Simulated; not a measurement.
LiBr under changes of volume

One of the cells (24.836 Å³/atom); the others are scaled copies at fixed shape and fractional positions:

```
CELL_PARAMETERS angstrom
4.13987 0.00000 0.00000
-2.06994 3.58523 0.00000
0.00000 0.00000 6.69329
ATOMIC_POSITIONS crystal
Br 0.33333 0.66667 0.99812
Br 0.66667 0.33333 0.49812
Li 0.33333 0.66667 0.37688
Li 0.66667 0.33333 0.87688
```

The cell comes from a database or a generator and needn't be the stable form of this composition.

| Quantity | Value |
| --- | --- |
| Program | unnamed code |
| Functional | PBE |
| Potentials or basis | built-in PAW |
| Cutoff | 420 eV (not typed: the program's choice for these potentials) |
| k mesh | 8 × 8 × 4 |
| Occupations | fermi-dirac, width 0.05 eV |
| Spin | no spin polarisation |

```tsv
volume (Å³/atom)	energy over the lowest point (meV/atom)	pressure (GPa)	gap on the mesh (eV)	largest force (eV/Å)
23.346	14.82	2.2	5.17	0.005
23.843	8.78	1.7	5.11	0.005
24.339	4.43	1.1	5.06	0.004
24.836	1.62	0.7	5.01	0.004
25.333	?	?	?	?
25.830	0.00	-0.1	4.91	0.003
26.326	0.94	-0.5	4.86	0.003
```

Task: What does the run at 25.333 Å³/atom give?

Result: Energy over the lowest point 0.19 meV/atom; pressure 0.3 GPa; gap on the mesh 4.95 eV; largest force 0.003 eV/Å.

Worked out: A Birch-Murnaghan fit of order 3 (a polynomial in V^(-2/3)) to the other rows has its minimum at 25.66 Å³/atom with B0 = V·E''(V) = 19.4 GPa and B' = 4.2 at fixed shape and positions, which overstates the stiffness. It gives 0.18 meV/atom at 25.333 Å³/atom, against the run's 0.19, and -dE/dV = 0.3 GPa, against 0.3. A straight line through the other rows of the gap, of slope -2.55 eV per unit of ln V (its deformation potential), gives 4.96 eV, against the run's 4.95.

Energies are extrapolated to zero smearing.

A mesh can miss the band edges. Spin-orbit coupling on Br is left out.

Cost: 7 timed runs behind this (PBE single point; inputs of 4 atoms) took 1.5 to 2.3 s of wall time each (median 1.7 s), on 2 threads of Arm Neoverse V2. Launch command: `dft run input.yaml --threads 2 --pin off --max-ram 5120MiB --backend cpu --events-out ev --progress --plain --runs-dir out`. The hosts were shared, and the program was a development build.
